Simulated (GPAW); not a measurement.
# MgSe (P6_3mc) in GPAW: convergence with basis set

Aim: find how far basis set must go before the results for MgSe settle, at PBE. This setting moves, with any that are tied to it; all else stays.

Everything below comes from runs of GPAW 26.7.0. Logs are shortened: lines on timing, memory, paths and dates and some standing lists are left out, and cuts for length are marked. The log counts tension as positive stress, the text compression.

**1. The structure**

It takes space group P6_3mc (No. 186, hexagonal). The conventional cell has a = 4.221 Å, b = 4.221 Å, c = 6.817 Å, α = 90.00°, β = 90.00°, γ = 120.00°. Around Se (site symmetry 3m) lie 4 Mg at 2.57 to 2.58 Å. Mg (site symmetry 3m) is surrounded by 4 Se at 2.57 to 2.58 Å.

The cell comes from a database or a generator and needn't be the stable form of this composition.

**2. With basis set lcao:sz(dzp)**

Contents of run.py:

```python
from ase import Atoms
from ase.dft.bandgap import bandgap
from ase.io import write
from gpaw import GPAW

atoms = Atoms(['Se', 'Se', 'Mg', 'Mg'],
              cell=[[4.2214672133, 0.0, 0.0],
                    [-2.1107336067, 3.655897848, 0.0],
                    [0.0, 0.0, 6.81671783]],
              scaled_positions=[[0.3333333333, 0.6666666667, 0.37668776],
                                [0.6666666667, 0.3333333333, 0.87668776],
                                [0.3333333333, 0.6666666667, 0.99831224],
                                [0.6666666667, 0.3333333333, 0.49831224]],
              pbc=True)

calc = GPAW(mode='lcao',
            h=0.16,
            basis='sz(dzp)',
            xc='PBE',
            kpts={'size': (5, 5, 3), 'gamma': True},
            occupations={'name': 'fermi-dirac', 'width': 0.05},
            convergence={'density': 1e-05, 'energy': 1e-05},
            maxiter=100,
            txt='gpaw.txt')
atoms.calc = calc
energy = atoms.get_potential_energy()
forces = atoms.get_forces()
calc.write('gs.gpw')
write('result.traj', atoms)
print(f'Energy: {energy:.6f} eV')
print('Forces (eV/A):')
print(forces.round(4))
print('Fermi level:', round(calc.get_fermi_level(), 4), 'eV')
print(f'Gap: {bandgap(calc)[0]:.4f} eV, direct: {bandgap(calc, direct=True)[0]:.4f} eV')
```

Potentials or basis: GPAW PAW data sets (gpaw-data 1.2.1), lcao:sz(dzp).

Command:

```sh
> OMP_NUM_THREADS=1 python run.py
```

gpaw.txt:

```text
__  _  _
 | _ |_)|_||  |
 |__||  | ||/\| - 26.7.0

Input parameters:
  mode=LCAO(),
  basis={'default': 'sz(dzp)'},
  convergence={'density': 1e-05, 'energy': 1e-05},
  h=0.16,
  kpts=MonkhorstPack(size=(5, 5, 3), gamma=True),
  maxiter=100,
  occupations=Occupations(name='fermi-dirac', width=0.05),
  xc=XC(name='PBE')

        Mg
            Se

            Mg
        Se

Atoms  # Å, Bohr magnetons
|   | symbol |         x |        y |        z |    initial magnetic moments |
|---|--------|-----------|----------|----------|-----------------------------|
| 0 |     Se | -0.000000 | 2.437265 | 2.567774 | ( 0.0000,  0.0000,  0.0000) |
| 1 |     Se |  2.110734 | 1.218633 | 5.976133 | ( 0.0000,  0.0000,  0.0000) |
| 2 |     Mg | -0.000000 | 2.437265 | 6.805213 | ( 0.0000,  0.0000,  0.0000) |
| 3 |     Mg |  2.110734 | 1.218633 | 3.396854 | ( 0.0000,  0.0000,  0.0000) |

Unit cell  # Å
| periodic |         x |        y |        z |  lengths |     angles |
|----------|-----------|----------|----------|----------|------------|
|      yes |  4.221467 | 0.000000 | 0.000000 | 4.221467 |  90.000000 |
|      yes | -2.110734 | 3.655898 | 0.000000 | 4.221467 |  90.000000 |
|      yes |  0.000000 | 0.000000 | 6.816718 | 6.816718 | 120.000000 |

Number of symmetries: 6
Symmetry operations  # r_c * U_cc + t_c -> r_c
|   | kind |            matrix            |
|---|------|------------------------------|
| 0 |  σ   |  1, 1, 0,  0,-1, 0,  0, 0, 1 |
| 1 |  E   |  1, 0, 0,  0, 1, 0,  0, 0, 1 |
| 2 |  C3  |  0, 1, 0, -1,-1, 0,  0, 0, 1 |
| 3 |  σ   |  0,-1, 0, -1, 0, 0,  0, 0, 1 |
| 4 |  σ   | -1, 0, 0,  1, 1, 0,  0, 0, 1 |
| 5 |  C3  | -1,-1, 0,  1, 0, 0,  0, 0, 1 |

BZ-sampling:
  Number of BZ points: 75
  Number of IBZ points: 12

  Monkhorst-Pack size: [5, 5, 3]
  Monkhorst-Pack shift: [0, 0, 0]

K-points  # in reciprocal-cell coordinates
|     |                                coordinates |     weight |
|-----|--------------------------------------------|------------|
|   0 | (  0.00000000,   0.00000000,   0.00000000) | 0.01333333 |
|   1 | (  0.00000000,   0.00000000,   0.33333333) | 0.02666667 |
[... 262 lines left out ...]
        l=0, rc=9.2344 Bohr: 3s-sz confined orbital
        l=1, rc=3.1406 Bohr: 2p-sz confined orbital
        l=1, rc=12.7188 Bohr: 3p-sz confined orbital
      Number of RI-basis functions 0

Reference energy: -143106.354038  # eV

eigensolver:
  <gpaw.new.lcao.eigensolver.LCAOEigensolver object>
density mixing:
  MSR1-Mixer
  Pratt-step length: 0.05
  Maximum mixing coefficient: 0.75
  Old densities: 10
  SVD Regularization: 0.005
  Good broyden scale: 1.0
  Trust region scale: 1.0
  Backstep threshold: 4.0
  History deletion threshold: 6.0
  Fourier metric: weight=20.0, sigma=0.015

occupation numbers:
  Fermi-Dirac:
    width: 0.0500  # eV

FastPoissonSolver using
    Stencil: 8*3+1=25 point O(h^6) finite-difference Laplacian
    FFT axes: [np.int64(0), np.int64(1), np.int64(2)]
    FST axes: []

xc functional:
  name: PBE with 2 nearest neighbor stencil
interpolation: tri-quintic # 5. degree polynomial

convergence criteria:
[... 6 lines left out ...]
|iter     | |      energy | eigst |  dens |
|---------|-|-------------|-------|-------|
|iter:   1| |  -13.618862 |      c|       |
|iter:   2| |  -13.577724 |      c| -1.26 |
|iter:   3| |  -13.402161 |      c| -1.30 |
|iter:   4| |  -13.404721 |      c| -1.93 |
|iter:   5| |  -13.405179 |      c| -2.40 |
|iter:   6| |  -13.405176 |      c| -3.97 |
|iter:   7| |  -13.405175c|      c| -4.51 |
|iter:   8| |  -13.405175c|      c| -5.72c|

Converged in 8 steps
Energy contributions relative to reference atoms: (reference = -143106.354038)

Energy contributions:
  Kinetic:          33.601242
  Coulomb:         -29.853695
  Zero:              0.087317
  External:          0.000000
  Xc:              -17.240040
  Entropy:          -0.000000
  Spinorbit:         0.000000
  ----------------------------
  Free energy:     -13.405175
  Extrapolated:    -13.405175

dipole moment: (-0.000000, 0.000000, 13.768512)  # |e|*Ang

Fermi level: 3.246
Eigenvalues  # (at kpt = [0.000, 0.000, 0.000])
| band index |      eig [eV] | occ [0-2] |
|------------|---------------|-----------|
|          0 |       -73.134 |     2.000 |
|        ... |               |           |
|          8 |        -9.529 |     2.000 |
|          9 |        -8.918 |     2.000 |
|         10 |        -1.176 |     2.000 |
|         11 |         1.696 |     2.000 |
|         12 |         1.696 |     2.000 |
|         13 |         2.199 |     2.000 |
[... 8 lines left out ...]
|         22 |        11.312 |     0.000 |
|         23 |        11.546 |     0.000 |

Gap: 2.458 eV
Transition (v -> c):
  (s=0, k=0, n=15, [0.00, 0.00, 0.00]) -> (s=0, k=0, n=16, [0.00, 0.00, 0.00])
No difference between direct/indirect transitions

Forces  # eV/Ang
|       x |       y |        z |
|---------|---------|----------|
| 0.00000 | 0.00000 |  0.04315 |  # Se   0
| 0.00000 | 0.00000 |  0.04314 |  # Se   1
| 0.00000 | 0.00000 | -0.01089 |  # Mg   2
| 0.00000 | 0.00000 | -0.01089 |  # Mg   3

# Writing to gs.gpw (mode='')
```

stdout:

```text
Energy: -13.405175 eV
Forces (eV/A):
[[ 0.      0.      0.0431]
 [ 0.      0.      0.0431]
 [ 0.      0.     -0.0109]
 [ 0.      0.     -0.0109]]
Fermi level: 3.2462 eV
Gap: 2.4576 eV, direct: 2.4576 eV
```

Wall time 43 s (1 thread of Arm Neoverse V1, shared host); peak memory 0.25 GiB.

Results:

- Free energy: -13.4052 eV
- Band gap on the k mesh: 2.46 eV, direct

**3. With basis set lcao:szp(dzp)**

run.py, as its differences from that of step 2:

```diff
@@ -17,3 +17,3 @@
             h=0.16,
-            basis='sz(dzp)',
+            basis='szp(dzp)',
             xc='PBE',
```

Potentials or basis: GPAW PAW data sets (gpaw-data 1.2.1), lcao:szp(dzp).

Command:

```sh
> OMP_NUM_THREADS=1 python run.py
```

It took 83 s on 1 thread of Arm Neoverse V1, shared host; peak memory 0.27 GiB.

What came out:

* Free energy: -13.7034 eV
* Band gap on the k mesh: 2.47 eV, direct

**4. With basis set lcao:dz(dzp)**

run.py, as its differences from that of step 3:

```diff
@@ -17,3 +17,3 @@
             h=0.16,
-            basis='szp(dzp)',
+            basis='dz(dzp)',
             xc='PBE',
```

Potentials or basis: GPAW PAW data sets (gpaw-data 1.2.1), lcao:dz(dzp).

Command:

```sh
> OMP_NUM_THREADS=1 python run.py
```

It took 64 s on 1 thread of Arm Neoverse V1, shared host; peak memory 0.27 GiB.

Results:

| Property | Result |
| --- | --- |
| Free energy | -13.9064 eV |
| Band gap on the k mesh | 2.53 eV, direct |

**5. With basis set lcao:dzp**

run.py, as its differences from that of step 4:

```diff
@@ -17,3 +17,3 @@
             h=0.16,
-            basis='dz(dzp)',
+            basis='dzp',
             xc='PBE',
```

Potentials or basis: GPAW PAW data sets (gpaw-data 1.2.1), lcao:dzp.

Command:

```sh
> OMP_NUM_THREADS=1 python run.py
```

Run time: 1.9 min. Hardware: 1 thread of Arm Neoverse V1, shared host; peak memory 0.29 GiB.

It converged, with:

- Free energy: -14.2323 eV
- Band gap on the k mesh: 2.54 eV, direct

**6. With basis set fd**

run.py, as its differences from that of step 5:

```diff
@@ -15,5 +15,4 @@
 
-calc = GPAW(mode='lcao',
+calc = GPAW(mode='fd',
             h=0.16,
-            basis='dzp',
             xc='PBE',
@@ -21,2 +20,3 @@
             occupations={'name': 'fermi-dirac', 'width': 0.05},
+            nbands=28,
             convergence={'density': 1e-05, 'energy': 1e-05},
```

Potentials or basis: GPAW PAW data sets (gpaw-data 1.2.1), fd.

Command:

```sh
> OMP_NUM_THREADS=1 python run.py
```

Run time: 73 s. Hardware: 1 thread of Arm Neoverse V1, shared host; peak memory 0.42 GiB.

Results (log left out):

```yaml
Free_energy: -15.2420 eV
Band_gap_on_the_k_mesh: 2.68 eV, direct
```

**7. With basis set pw**

run.py, as its differences from that of step 6:

```diff
@@ -3,3 +3,4 @@
 from ase.io import write
-from gpaw import GPAW
+from ase.units import GPa
+from gpaw import GPAW, PW
 
@@ -15,4 +16,3 @@
 
-calc = GPAW(mode='fd',
-            h=0.16,
+calc = GPAW(mode=PW(800),
             xc='PBE',
@@ -27,2 +27,3 @@
 forces = atoms.get_forces()
+stress = atoms.get_stress()
 calc.write('gs.gpw')
@@ -32,2 +33,3 @@
 print(forces.round(4))
+print('Stress (GPa):', (stress / GPa).round(3))
 print('Fermi level:', round(calc.get_fermi_level(), 4), 'eV')
```

Potentials or basis: GPAW PAW data sets (gpaw-data 1.2.1), pw.

Command:

```sh
> OMP_NUM_THREADS=1 python run.py
```

It took 37 s on 1 thread of Arm Neoverse V1, shared host; peak memory 0.23 GiB.

The run converged. Its results:

- Free energy: -15.2592 eV
- Pressure: 1.1 GPa
- Largest force: 0.011 eV/Å
- Band gap on the k mesh: 2.68 eV, direct

**8. The series at a glance**

```csv
basis set,"energy less the tightest run, at zero smearing (meV/atom)",gap on the mesh (eV),SCF cycles,CPU time (s),peak memory (GiB)
lcao:sz(dzp),463.51,2.458,8,43,0.25
lcao:szp(dzp),388.95,2.475,8,82,0.27
lcao:dz(dzp),338.20,2.527,8,64,0.27
lcao:dzp,256.74,2.543,8,110,0.29
fd,4.31,2.675,11,73,0.42
pw,0.00,2.675,9,37,0.23
```

Against the tightest run, the gap on the mesh stays within 0.01 eV from fd on. Not settled before the last step: the energy (to 1 meV/atom). The tightest run that finished is the yardstick and may itself not be fully converged.
